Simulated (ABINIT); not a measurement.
LaBi:

```xyz
2
Lattice="0.0000 3.2825 3.2825 3.2825 0.0000 3.2825 3.2825 3.2825 0.0000" Properties=species:S:1:pos:R:3 pbc="T T T"
Bi    3.2825    3.2825    3.2825
La    0.0000    0.0000    0.0000
```

Base run:

- Program: ABINIT 10.8.3 (patched build)
- Functional: PBE
- Potentials or basis: JTH PAW PBE v2.0
- Cutoff: 680 eV
- k mesh: 9 × 9 × 9
- Occupations: fermi-dirac, width 0.05 eV
- Spin: no spin polarisation

Its results: band gap on the k mesh none (metal or under the smearing width); pressure 2.1 GPa.

Question: After a change of settings the same cell gave: band gap on the k mesh none (metal or under the smearing width); pressure -0.4 GPa. Which change was it?
A. functional from PBE to revPBE; k mesh from 9 × 9 × 9 to 7 × 7 × 7
B. k mesh from 9 × 9 × 9 to 7 × 7 × 7
C. functional from PBE to PBEsol
D. functional from PBE to BLYP; k mesh from 9 × 9 × 9 to 7 × 7 × 7

Answer: C.

PBEsol binds more tightly than PBE, so the same cell stands under less pressure.

Caveats: spin-orbit coupling is left out, which moves the levels of the heavy elements; the PAW data sets were made with another functional, which shifts forces and pressure a little (some runs).

Timing: 10 timed runs behind this (inputs of 2 atoms) needed 30 s to 7.3 min of wall time each (median 2.8 min), on one thread of Arm Neoverse V1 or Arm Neoverse V2. For example: PBEsol single point (3 runs), 30 to 98 s each; PBE band structure, 4.9 min. Each time covers all that its run computed. The hosts were shared with other jobs, which can slow a run.
